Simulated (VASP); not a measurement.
**TiS: single point with PBE**

TiS:

```
Ti S
1.0
     3.26717    0.00000    0.00000
    -1.63359    2.82945    0.00000
     0.00000    0.00000    3.21706
Ti S
1 1
Direct
  0.66667 0.33333 0.00000
  0.00000 0.00000 0.50000
```

The cell comes from a database or a generator and needn't be the stable form of this composition.

```yaml
Program: VASP 6.6.1
Task: single point
Functional: PBE
Potentials_or_basis: VASP PAW PBE potentials, release 64 (Ti_sv, S)
Cutoff: 520 eV
k_mesh: 6 × 6 × 6
Occupations: gaussian, width 0.1 eV
Spin: no spin polarisation
```

```
Pressure               : 0.2 GPa
Band gap on the k mesh : none (metal or under the smearing width)
```

Levels at points of the mesh, in eV from the Fermi level:
| k point | band 5 | band 6 | band 7 | band 8 | band 9 | band 10 | band 11 | band 12 | band 13 | band 14 |
| --- | --- | --- | --- | --- | --- | --- | --- | --- | --- | --- |
| (0.00, 0.00, 0.00) | -15.76 | -3.17 | -3.17 | -2.75 | -2.14 | 1.29 | 1.29 | 2.60 | 2.60 | 3.84 |
| (0.50, 0.00, 0.00) | -14.06 | -7.48 | -3.74 | -3.04 | -1.83 | 0.82 | 2.11 | 2.20 | 3.20 | 5.10 |
| (0.00, 0.00, 0.50) | -14.35 | -7.91 | -2.63 | -2.63 | -0.06 | -0.06 | 1.68 | 1.85 | 1.85 | 6.50 |
| (0.50, 0.00, 0.50) | -13.58 | -6.34 | -6.21 | -4.23 | -0.63 | 1.99 | 2.22 | 2.40 | 4.17 | 4.48 |

It took 6.7 s on 1 thread of Intel(R) Xeon(R) Platinum 8488C (Sapphire Rapids) (shared host), peak memory 0.14 GiB.

Caveat: the k mesh is coarse (spacing up to 0.37 Å⁻¹), so the values aren't converged.
